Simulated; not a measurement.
Review of an SCF result for MnPd

The cell (2 atoms) is MnPd as an experimental structure (space group P4/mmm). Source: COD entry 1522067, which need not be the ambient phase.

Theory: DFT, PBE, PAW, plane waves, scalar-relativistic in a development build ahead of 0.2.0.

```yaml
crystal:
  lattice:
    - [2.877, 0.0, 0.0]
    - [0.0, 2.877, 0.0]
    - [0.0, 0.0, 3.585]
  atoms:
    - { symbol: Mn, position: [0.0, 0.0, 0.0], spin: 1.8 }
    - { symbol: Pd, position: [0.5, 0.5, 0.5], spin: 0.4 }
magnetization:
  spin_polarized: true
hamiltonian:
  xc: pbe
  pseudopotentials: { kind: paw }
basis:
  ecutwfc: 420
kpoints:
  mp_grid: { grid: [9, 9, 7] }
scf:
  occupations: { method: fermi_dirac, width: 0.05 }
  lower_state_search: "off"
output:
  forces: true
  stress: true
```

It took 3.4 s on 2 threads of x86-64 server CPU (shared host), peak memory 0.4 GiB.

The end of the output:

```
SCF converged after 19 iterations
Magnetization: 4.4220 μB (18.7110 up, 14.2890 down)
Absolute magnetization: 4.5115 μB (∫|ρ↑−ρ↓|, with the PAW one-centre terms)
Spin contamination: 0.0874 ħ² per cell (⟨S²⟩ above its minimum at these occupations)
Per-site moments (μB) at R_I (Å): [(3.9295, 1.1184), (0.3776, 1.1184)]
Free energy (F): -10871.996203 eV
Harris-Foulkes:  -10871.996203 eV  (|F-HF|=5.18e-10)
Internal energy: -10871.988945 eV  (E = F + TS)
E sigma→0 (E₀):  -10871.992574 eV
Entropy (-TS):   -0.007258 eV (-3.629 meV/atom)
Fermi energy:    17.460167 eV
--- Forces (eV/Å), atoms counted from 1 ---
  atom   1  Mn    -0.00000000    -0.00000000     0.00000000
  atom   2  Pd    -0.00000000    -0.00000000     0.00000000
--- Stress (GPa, compression-positive) ---
        5.461255       0.000000       0.000000
        0.000000       5.461255       0.000000
        0.000000       0.000000      -0.801406
  P = ⅓ Tr σ = 3.3737 GPa (33.737 kbar)
```

Site moments are taken inside atomic spheres and don't add up to the total.

Task: Has the SCF ended in the lowest solution? If not, by how much is it too high?

Result: No lower state turned up: it is the lowest of 2 states reached by 12 converged runs, and the next lies 650 meV/atom higher (non-magnetic (no spin polarisation), no gap on the k-mesh). That doesn't prove a ground state. Orders that need a larger cell or non-collinear spins weren't tried.
